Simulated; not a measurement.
A plane-wave DFT run (scalar-relativistic PAW potentials unless the input names others): input and command.

```yaml
crystal:
  lattice:
    - [-2.7576679261, 2.7576679261, 5.4159274129]
    - [2.7576679261, -2.7576679261, 5.4159274129]
    - [2.7576679261, 2.7576679261, -5.4159274129]
  atoms:
    - { symbol: Al, position: [0.75, 0.25, 0.5] }
    - { symbol: Al, position: [0.5, 0.5, 0.0] }
    - { symbol: Zn, position: [0.0, 0.0, 0.0] }
    - { symbol: Se, position: [0.3748547171, 0.3998444435, 0.5076107403] }
    - { symbol: Se, position: [0.6001555565, 0.1077662968, 0.9750102736] }
    - { symbol: Se, position: [0.8922337032, 0.8672439768, 0.4923892597] }
    - { symbol: Se, position: [0.1327560232, 0.6251452829, 0.0249897264] }
basis:
  ecutwfc: "120 eV"
kpoints:
  mp_grid: { grid: [8, 8, 8] }
hamiltonian:
  xc: pbesol
scf:
  occupations: { method: gaussian, width: 0.02 }
  max_iter: 75
output:
  forces: true
  eigenvalues: true
  stress: true
```

```bash
dft run input.yaml --threads 4 --pin off --max-ram 9216MiB --backend cpu --events-out ev --progress --plain --runs-dir out
```

Abridged log:
```
Pseudopotentials: kind: paw
Pseudopotential: Al, paw, valence charge 3, recommended cutoff 420 eV (normal)
Pseudopotential: Zn, paw, valence charge 12, recommended cutoff 420 eV (normal)
Pseudopotential: Se, paw, valence charge 16, recommended cutoff 420 eV (normal)
Functional definition: PBEsol
Crystal: 7 atoms, lattice volume = 164.747 Å³
Basis set: ecut = 120 eV, 477 PW (Γ), exchange–correlation on 48×48×48 points (8 copies of the dense FFT grid, shifted against one another)
Bands: 50, of which v1, the nominal top of the filled ones, is band 41 counted from 1 (40 counted from 0)
Symmetry: 4 space group operations
Space group: I-4 (ITA 82), of the structure as read, at distance tolerance 5.5e-5 Å
k-points: 78 of 512 (time reversal used)
Initial density: superposition of atomic densities (neutral atoms: chi_scale 0, normalization atom), corrected by the library's trained network
Initial wavefunctions: pseudopotential atomic-orbital guess
Functional: x = pbesol(κ = 0.804, μ = 0.12345679), c = pbesol(β = 0.046)
SCF iter   1: F=—  HF=-25851.943347 eV  |F-HF|=—  |Δ(HF+E_count)|=         —  Δρ=2.60e-1  dr2=5.92e1  ethr=1.77e-3  ⟨swp⟩=7.3  Hψ=14644  notcnv=0  defer=7
SCF iter   2: F=—  HF=-25785.895122 eV  |F-HF|=—  |Δ(HF+E_count)|=    6.60e1  Δρ=7.27e-2  dr2=3.89e0  ethr=1.77e-3  ⟨swp⟩=4.0  Hψ=11271  notcnv=0  defer=237
SCF iter   3: F=—  HF=-25777.945593 eV  |F-HF|=—  |Δ(HF+E_count)|=    7.95e0  Δρ=2.26e-2  dr2=4.84e-1  ethr=1.77e-3  ⟨swp⟩=2.0  Hψ=8100  notcnv=0  defer=168
automatic band count: iteration 3 solves 49 bands in place of 50: the levels show a gap, and the empty bands left out lie too high to hold charge; the band table lists the bands solved (type scf.n_extra_bands for more)
SCF iter   4: F=—  HF=-25777.739195 eV  |F-HF|=—  |Δ(HF+E_count)|=   2.06e-1  Δρ=3.51e-3  dr2=2.48e-2  ethr=5.90e-4  ⟨swp⟩=2.0  Hψ=6425  notcnv=0  defer=127
automatic band count: iteration 4 solves 48 bands in place of 49: the levels show a gap, and the empty bands left out lie too high to hold charge; the band table lists the bands solved (type scf.n_extra_bands for more)
SCF iter   5: F=—  HF=-25777.751083 eV  |F-HF|=—  |Δ(HF+E_count)|=   1.19e-2  Δρ=1.46e-3  dr2=3.59e-3  ethr=3.02e-5  ⟨swp⟩=2.3  Hψ=5381  notcnv=0  defer=101
automatic band count: iteration 5 solves 47 bands in place of 48: the levels show a gap, and the empty bands left out lie too high to hold charge; the band table lists the bands solved (type scf.n_extra_bands for more)
SCF iter   6: F=—  HF=-25777.751989 eV  |F-HF|=—  |Δ(HF+E_count)|=   9.05e-4  Δρ=2.14e-4  dr2=5.46e-5  ethr=4.37e-6  ⟨swp⟩=2.0  Hψ=5566  notcnv=0  defer=101
SCF iter   7: F=—  HF=-25777.752022 eV  |F-HF|=—  |Δ(HF+E_count)|=   3.29e-5  Δρ=3.46e-5  dr2=2.01e-6  ethr=6.66e-8  ⟨swp⟩=2.0  Hψ=5073  notcnv=0  defer=101
SCF iter   8: F=—  HF=-25777.752023 eV  |F-HF|=—  |Δ(HF+E_count)|=   1.50e-6  Δρ=1.18e-5  dr2=1.41e-7  ethr=2.46e-9  ⟨swp⟩=2.0  Hψ=4933  notcnv=0  defer=101
SCF iter   9: F=-25777.752023 eV  HF=-25777.752023 eV  |F-HF|=2.26e-9  |Δ(HF+E_count)|=   1.68e-8  Δρ=2.08e-6  dr2=5.52e-9  ethr=1.22e-10  ⟨swp⟩=7.9  Hψ=10865  notcnv=0
SCF 1 converged in 9 iterations: F = -25777.752023 eV  dr2 = 5.52e-9
SCF converged after 9 iterations
Free energy (F): -25777.752023 eV
Harris-Foulkes:  -25777.752023 eV  (|F-HF|=2.26e-9)
Internal energy: -25777.752023 eV  (E = F + TS)
E sigma→0 (E₀):  -25777.752023 eV
Fermi energy:    5.952021 eV
--- Forces (eV/Å), atoms counted from 1 ---
  atom   1  Al     0.00000000     0.00000000     0.00000000
  atom   2  Al     0.00000000     0.00000000     0.00000000
  atom   3  Zn     0.00000000     0.00000000     0.00000000
  atom   4  Se     0.34413632    -1.80338593     1.31349989
  atom   5  Se    -1.80338593    -0.34413632    -1.31349989
  atom   6  Se    -0.34413632     1.80338593     1.31349989
  atom   7  Se     1.80338593     0.34413632    -1.31349989
--- Stress (GPa, compression-positive) ---
       -5.745622      -0.000004       0.000000
        0.000004      -5.745622       0.000000
        0.000000       0.000000     -13.081038
  P = ⅓ Tr σ = -8.1908 GPa (-81.908 kbar)
```

**Question.** What should be changed?

**Answer.** The fault is a cutoff far too low (basis.ecutwfc: 420 → "120 eV", the first being the value of the sound run). Setting it back cures it. The log, from which this was withheld above, says: «Warning: basis.ecutwfc = 120 eV is below the records' recommended 420 eV, and the density's cutoff is lower with it unless basis.ecutrho_ratio is high enough to keep the records' density cutoff: compare with a run at a higher cutoff» The run converged all the same, with an energy at zero smearing 36.4 eV/atom above the reference's, pressure -8.19 GPa, largest force 2.257 eV/Å, gap on the mesh 1.66 eV, so convergence alone doesn't show that an input is right. A reference run on usual settings, whose relaxation ended at this geometry, converged, and the end of its own relaxation has pressure 0.00 GPa, largest force 0.001 eV/Å, gap on the mesh 2.20 eV.

Time: 4.3 s on 4 threads of Arm Neoverse V1, on a shared host, peak memory 0.44 GiB.